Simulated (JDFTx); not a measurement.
Crystal: CeSb.

```
CELL_PARAMETERS angstrom
0.00000 3.19950 3.19950
3.19950 0.00000 3.19950
3.19950 3.19950 0.00000
ATOMIC_POSITIONS crystal
Ce 0.00000 0.00000 0.00000
Sb 0.50000 0.50000 0.50000
```

```yaml
Program: JDFTx 1.7.0 (patched build)
Task: single point
Functional: PBE
Potentials_or_basis: PseudoDojo-SR-PBE-0.4 3+ lanthanide files (Ce) + PseudoDojo-SR-PBE-0.5-standard (Sb)
Cutoff: 1088 eV
Density_cutoff: 8708 eV
k_mesh: 7 × 7 × 7
Occupations: fermi-dirac, width 0.05 eV
Spin: no spin polarisation
```

On this cell: largest force zero by symmetry; band gap on the k mesh none (metal or under the smearing width).

The same run follows on a disturbed copy (atoms moved at random, drawn with an rms of 0.05 Å):

```
Ce Sb
1.0
     0.00000    3.19950    3.19950
     3.19950    0.00000    3.19950
     3.19950    3.19950    0.00000
Ce Sb
1 1
Direct
  0.01778 0.99657 0.98931
  0.49819 0.50719 0.48494
```

Question: What does the disturbed cell give?

Answer: The energy (extrapolated to zero smearing) moves by +8.7 meV/atom; largest force 0.405 eV/Å; band gap on the k mesh none (metal or under the smearing width).

Forces in eV/Å, atoms in the order of the input:
```
Ce   0.097 -0.368 -0.139
Sb  -0.097  0.368  0.138
```

Caveats: the 4f electrons are frozen in the core as for a trivalent ion, so they carry no moment and show no levels.

Timing: of two timed runs behind this (PBE single point; inputs of 2 atoms), the shorter took 3.4 min of wall time and the longer 31 min, on one thread of Arm Neoverse V1. Launch command: `jdftx -c 1 -i CeSb.in -o CeSb.out`. The hosts were shared, so the times are rough.
